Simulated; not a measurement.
The system is EuFe2As2.

```
Eu As Fe
1.0
     0.00000    2.77730    6.02950
     2.74915    0.00000    6.02950
     2.74915    2.77730    0.00000
Eu As Fe
1 2 2
Cartesian
  0.0000 0.0000 0.0000
  2.7492 2.7773 7.6792
  2.7492 2.7773 4.3798
  1.3746 1.3886 3.0147
  4.1237 4.1659 9.0442
```

Base run:

```yaml
Program: an electronic-structure code
Functional: r2SCAN
Potentials_or_basis: built-in PAW
Cutoff: "500 eV (not typed: the program's choice for these potentials)"
k_mesh: 7 × 7 × 7
Occupations: fermi-dirac, width 0.05 eV
Spin: collinear spin, ferromagnetic start
Starting_moments: "[7.0, 0.0, 0.0, 3.0, 3.0] μB"
```

Its results: band gap on the k mesh none (metal or under the smearing width); pressure 1.7 GPa; net moment 12.35 μB per cell; site moments Eu +6.82; As -0.05; Fe +2.67 μB; largest force 1.164 eV/Å.

Problem. The run is repeated on the same cell with these changes: functional from r2SCAN to LDA; cutoff from 500 eV (not typed: the program's choice for these potentials) to 420 eV (not typed: the program's choice for these potentials). What comes out?

Solution. Band gap on the k mesh none (metal or under the smearing width); pressure -14.3 GPa; net moment 7.99 μB per cell; site moments Eu +6.75; As -0.04; Fe +0.54 μB; largest force 1.428 eV/Å.

Caveats: spin-orbit coupling is left out, which moves the levels of the heavy elements; without U or exact exchange the f levels are misplaced, which can close gaps and shift moments and volumes; only a ferromagnetic start was run, and an antiferromagnetic order may lie lower in energy; the PAW data sets come from PBE, with cores solved anew for the run's functional, which leaves a small shift of forces and pressure; forces of over 1 eV/Å show positions far from the minimum, so gaps and moduli don't describe the material at rest; the magnetic or orbital state may not be the lowest (some runs).

Timing: of two timed runs behind this (inputs of 5 atoms), the shorter needed 2 min of wall time and the longer 4.2 min, on 2 threads of Arm Neoverse V2. Launch command: `dft run input.yaml --threads 2 --pin off --max-ram 5632MiB --backend cpu --events-out ev --progress --plain --runs-dir out`. The hosts were shared, and the program was a development build.
